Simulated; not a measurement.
# Nb2N (P-3m1): reference runs

Reference runs on Nb2N: the cell as given and a disturbed copy.

Everything below comes from runs of the program. Logs are shortened: lines on timing, memory, paths and dates and some standing lists are left out, and cuts for length are marked.

**1. The structure**

Symmetry: P-3m1, No. 164, trigonal system. The conventional cell has a = 3.157 Å, b = 3.157 Å, c = 4.857 Å, α = 90.00°, β = 90.00°, γ = 120.00°. Nb (site symmetry 3m) has 3 N at 2.18 Å as nearest neighbours. N (site symmetry -3m) has 6 Nb at 2.18 Å as nearest neighbours.

The cell comes from a database or a generator and needn't be the stable form of this composition.

**2. Single point, PBE**

input.yaml reads:

```yaml
crystal:
  lattice:
    - [3.1574200603, 0.0, 0.0]
    - [-1.5787100301, 2.7344059826, 0.0]
    - [0.0, 0.0, 4.856693]
  atoms:
    - { symbol: Nb, position: [0.3333333333, 0.6666666667, 0.74758] }
    - { symbol: Nb, position: [0.6666666667, 0.3333333333, 0.25242] }
    - { symbol: "N", position: [0.0, 0.0, 0.5] }
hamiltonian:
  xc: pbe
  pseudopotentials: { kind: paw }
kpoints:
  mp_grid: { grid: [10, 10, 6] }
scf:
  occupations: { method: fermi_dirac, width: 0.05 }
output:
  forces: true
  stress: true
  eigenvalues: true
  write_density: true
  write_potential: true
  elf: true
  volumetric_format: npy
```

Potentials or basis: built-in PAW.

Launch:

```bash
> dft run input.yaml --threads 2 --pin off --max-ram 5120MiB --backend cpu --events-out ev --progress --plain --runs-dir out
```

Output:

```text
Warning: RAYON_NUM_THREADS=2 ignored (pool sized by the plan → 2); use --threads N
Engine: dft, x86_64-unknown-linux-gnu
Pseudopotentials: kind: paw
Pseudopotential: Nb, paw, valence charge 13, recommended cutoff 420 eV (normal), Nb.paw
Pseudopotential: N, paw, valence charge 5, recommended cutoff 420 eV (normal), N.paw
Functional definition: PBE
  parameter kappa = 0.804
  parameter beta = 0.06672455060314922
  exchange = pbe_x(kappa = kappa, mu = beta*pi^2/3)
  correlation = pbe_c(beta = beta)
Crystal: 3 atoms, lattice volume = 41.931 Å³
Basis set: ecut = 420 eV, 797 PW (Γ), exchange–correlation on 48×48×72 points (8 copies of the dense FFT grid, shifted against one another)
Bands: 20, of which v1, the nominal top of the filled ones, is band 16 counted from 1 (15 counted from 0)
Symmetry: 12 space group operations
Space group: P-3m1 (ITA 164), of the structure as read, at distance tolerance 3.5e-5 Å
k-points: 72 of 600
Non-local potential: Nb, projectors of the file, l = 0: 3, l = 1: 2, l = 2: 2, l = 3: 1
Non-local potential: N, projectors of the file, l = 0: 2, l = 1: 2, l = 2: 1
PAW form: soft (Blöchl's): semilocal exchange-correlation on the pseudo side does not see the compensation charge
PAW one-centre angular grid: Nb, 590 points (default); XC on 64 Gauss nodes
PAW one-centre angular grid: N, 110 points (default); XC on 64 Gauss nodes
Initial density: superposition of atomic densities (neutral atoms: chi_scale 0, normalization atom), corrected by the library's trained network
Initial wavefunctions: pseudopotential atomic-orbital guess
Functional: x = pbe(κ = 0.804, μ = 0.2195149727645171), c = pbe(β = 0.06672455060314922)
SCF iter   1: F=—  HF=-9491.012220 eV  |F-HF|=—  |Δ(HF+E_count)|=         —  Δρ=4.66e-3  dr2=4.68e-3  ethr=1.77e-3  ⟨swp⟩=5.6  Hψ=6419  notcnv=0
preconditioner: auto → Kerker (q_TF=auto, 2.594 Å⁻¹)  [metal: Δε(μ)=0.058 eV  Ē_g=7.381 eV  σ=0.050 eV  W_gap=0.26  n_scr=10 (ndim 8)  ℏωp=22.2 eV  f_vac=0.000  D(μ)=1.42/eV (n_scr^D=8)]
SCF iter   2: F=—  HF=-9491.011891 eV  |F-HF|=—  |Δ(HF+E_count)|=   3.30e-4  Δρ=2.69e-3  dr2=1.80e-3  ethr=1.51e-5  ⟨swp⟩=1.1  Hψ=2031  notcnv=0
SCF iter   3: F=—  HF=-9491.012035 eV  |F-HF|=—  |Δ(HF+E_count)|=   1.44e-4  Δρ=4.21e-4  dr2=6.62e-5  ethr=5.81e-6  ⟨swp⟩=2.3  Hψ=1841  notcnv=0
SCF iter   4: F=—  HF=-9491.012038 eV  |F-HF|=—  |Δ(HF+E_count)|=   3.72e-6  Δρ=1.00e-4  dr2=5.13e-6  ethr=2.13e-7  ⟨swp⟩=2.6  Hψ=1887  notcnv=0
SCF iter   5: F=—  HF=-9491.012038 eV  |F-HF|=—  |Δ(HF+E_count)|=   5.75e-7  Δρ=2.34e-5  dr2=2.74e-7  ethr=1.66e-8  ⟨swp⟩=2.0  Hψ=1743  notcnv=0
SCF iter   6: F=-9491.012038 eV  HF=-9491.012038 eV  |F-HF|=1.19e-8  |Δ(HF+E_count)|=   2.70e-8  Δρ=7.05e-6  dr2=2.42e-8  ethr=3.23e-10  ⟨swp⟩=7.1  Hψ=8018  notcnv=0
SCF 1 converged in 6 iterations: F = -9491.012038 eV  dr2 = 2.42e-8
SCF converged after 6 iterations
Free energy (F): -9491.012038 eV
Harris-Foulkes:  -9491.012038 eV  (|F-HF|=1.19e-8)
Internal energy: -9491.000779 eV  (E = F + TS)
E sigma→0 (E₀):  -9491.006408 eV
Entropy (-TS):   -0.011259 eV (-3.753 meV/atom)
Fermi energy:    17.875158 eV
--- Per-component energies (eV) ---
  E_band       = -127.489605
  E_kinetic    = 918.127914
  E_local      = -1599.097892  (includes V_loc(G=0)·N_el)
  E_nonlocal   = 281.924064
  E_hartree    = 503.374069
  E_xc         = -411.534390
  E_vxc        = -502.869236  (∫ρ·V_xc dr)
  E_paw        = -6272.724843  (= ΣΔE_a)
  E_vpaw       = -232.321214  (= ΣTr[D̂ρ^β])
  E_aug_tail   = 0.000111  (compensation charges beyond the density's cutoff)
  E_ewald      = -2911.069812
  E_smearing   = -0.011259  (= −TS)
  E_closure    = 0.000000  (closes the sum)
  Σ components = -9491.012038   (vs F -9491.012038, Δ=0.00e0)
--- Forces (eV/Å), atoms counted from 1 ---
  atom   1  Nb    -0.00000000     0.00000000    -0.23669585
  atom   2  Nb     0.00000000    -0.00000000     0.23669585
  atom   3  N      0.00000000    -0.00000000     0.00000000
  max |Σ_I F_I| component: 2.78e-17 eV/Å
--- Stress (GPa, compression-positive) ---
       -3.602415       0.000000      -0.000000
        0.000000      -3.602415       0.000000
       -0.000000      -0.000000      -2.885625
  P = ⅓ Tr σ = -3.3635 GPa (-33.635 kbar)
--- Band table (eV; the first three rows and the last of 72) ---
  k-point 0: bands = ["-37.6478", "-37.4810", "-14.2375", "-13.4485", "-13.4485", "-13.3085", "-13.3085", "-13.1479", "1.6412", "10.6440", "12.1610", "12.1610", "14.5905", "17.4837", "17.5731", "17.5731", "17.9637", "17.9637", "18.5408", "19.0542"]
  k-point 1: bands = ["-37.6371", "-37.4920", "-14.1727", "-13.4392", "-13.4392", "-13.3179", "-13.3179", "-13.2226", "1.6783", "10.5768", "12.1204", "12.1204", "14.8166", "17.1066", "17.3056", "17.3056", "18.2488", "18.2488", "18.9674", "19.4165"]
  k-point 2: bands = ["-37.6084", "-37.5215", "-13.9975", "-13.4177", "-13.4138", "-13.4138", "-13.3436", "-13.3436", "1.7534", "10.4486", "12.0439", "12.0439", "15.3817", "16.5741", "16.9428", "16.9428", "18.9967", "18.9967", "19.5272", "19.9624"]
  k-point 71: bands = ["-37.4885", "-37.4850", "-14.0487", "-14.0135", "-13.8706", "-13.7476", "-13.3359", "-13.3286", "2.0952", "11.1893", "11.3620", "12.2229", "16.0705", "16.4502", "16.4604", "17.8922", "18.1165", "19.1246", "21.1625", "21.6356"]
```

v_z.tsv:

```text
# z_ang	v_es[eV]	v_tot[eV]
# format = dft-planar-average/11
# xc	pbe
# density_cutoff_ev	1680
# datasets	Nb=:simpson_from_first_knot:soft	N=:simpson_from_first_knot:soft
# lattice	3.157420060	-0.000000000	0.000000000
# lattice	-1.578710030	2.734405983	0.000000000
# lattice	0.000000000	0.000000000	4.856693000
# sites	3
# site	41	0.000000000	1.822937322	3.630766553
# site	41	1.578710030	0.911468661	1.225926447
# site	7	0.000000000	0.000000000	2.428346500
0.000000	1.777896e1	7.972344e0
0.134908	1.740742e1	7.573289e0
0.269816	1.619165e1	6.162934e0
0.404724	1.398944e1	3.498350e0
0.539633	1.089678e1	-2.770918e-1
0.674541	7.289898e0	-4.678298e0
[... 28 lines left out ...]
4.586877	1.619165e1	6.162934e0
4.721785	1.740742e1	7.573289e0
```

Run time: 2 s. Hardware: 2 threads of Intel Xeon at 2.70GHz, shared host; peak memory 0.38 GiB.

What came out:

| Property | Result |
| --- | --- |
| Free energy | -9491.0120 eV |
| Pressure | -3.4 GPa |
| Largest force | 0.237 eV/Å |
| Band gap on the k mesh | none (metal or under the smearing width) |

Forces in eV/Å, atoms in the order of the input:
```
Nb   0.000  0.000 -0.237
Nb   0.000  0.000  0.237
N    0.000  0.000  0.000
```

**3. Single point, PBE (atoms moved at random, drawn with an rms of 0.05 Å)**

input.yaml reads:

```yaml
crystal:
  lattice:
    - [3.1574200603, 0.0, 0.0]
    - [-1.5787100301, 2.7344059826, 0.0]
    - [0.0, 0.0, 4.856693]
  atoms:
    - { symbol: Nb, position: [0.341672, 0.667859, 0.744321] }
    - { symbol: Nb, position: [0.676448, 0.334038, 0.259118] }
    - { symbol: "N", position: [0.009064, 0.009854, 0.498876] }
hamiltonian:
  xc: pbe
  pseudopotentials: { kind: paw }
kpoints:
  mp_grid: { grid: [10, 10, 6] }
scf:
  occupations: { method: fermi_dirac, width: 0.05 }
output:
  forces: true
  stress: true
  eigenvalues: true
```

Potentials or basis: built-in PAW.

Launch:

```bash
> dft run input.yaml --threads 2 --pin off --max-ram 5120MiB --backend cpu --events-out ev --progress --plain --runs-dir out
```

Wall time 8.7 s (2 threads of Intel Xeon at 2.70GHz, shared host); peak memory 0.55 GiB.

It converged, with:

```yaml
Free_energy: -9491.0029 eV
Pressure: -1.8 GPa
Largest_force: 0.494 eV/Å
Band_gap_on_the_k_mesh: none (metal or under the smearing width)
```

Forces on the atoms (eV/Å):
```
Nb  -0.067  0.153  0.272
Nb  -0.118  0.163 -0.451
N    0.185 -0.316  0.179
```

Stress tensor (GPa, compression positive):
```
-1.66 -0.06  0.21
-0.06 -1.70 -0.05
 0.21 -0.05 -1.96
```

Levels at points of the mesh, in eV from the Fermi level:
| k point | band 11 | band 12 | band 13 | band 14 | band 15 | band 16 | band 17 | band 18 | band 19 | band 20 |
| --- | --- | --- | --- | --- | --- | --- | --- | --- | --- | --- |
| (0.00, 0.00, 0.00) | -5.89 | -5.89 | -3.26 | -0.40 | -0.39 | -0.32 | 0.16 | 0.17 | 0.83 | 1.34 |
| (0.00, 0.00, -0.50) | -6.03 | -6.02 | -1.85 | -1.72 | -1.09 | -1.08 | 1.66 | 1.71 | 1.97 | 2.34 |
| (0.00, -0.50, 0.00) | -5.95 | -5.70 | -3.86 | -1.94 | -0.89 | 1.57 | 2.07 | 3.01 | 3.06 | 3.64 |
| (0.00, -0.50, -0.50) | -5.87 | -5.73 | -2.88 | -1.47 | -1.23 | 0.57 | 0.87 | 2.33 | 2.68 | 3.18 |
| (-0.50, 0.00, 0.00) | -5.95 | -5.70 | -3.86 | -1.94 | -0.89 | 1.57 | 2.05 | 3.00 | 3.07 | 3.63 |
| (-0.50, 0.00, -0.50) | -5.87 | -5.73 | -2.88 | -1.47 | -1.23 | 0.55 | 0.89 | 2.33 | 2.69 | 3.18 |
| (-0.50, -0.50, 0.00) | -5.94 | -5.69 | -3.87 | -1.94 | -0.89 | 1.57 | 2.05 | 3.00 | 3.06 | 3.65 |
| (-0.50, -0.50, -0.50) | -5.86 | -5.72 | -2.89 | -1.48 | -1.22 | 0.54 | 0.87 | 2.33 | 2.67 | 3.18 |
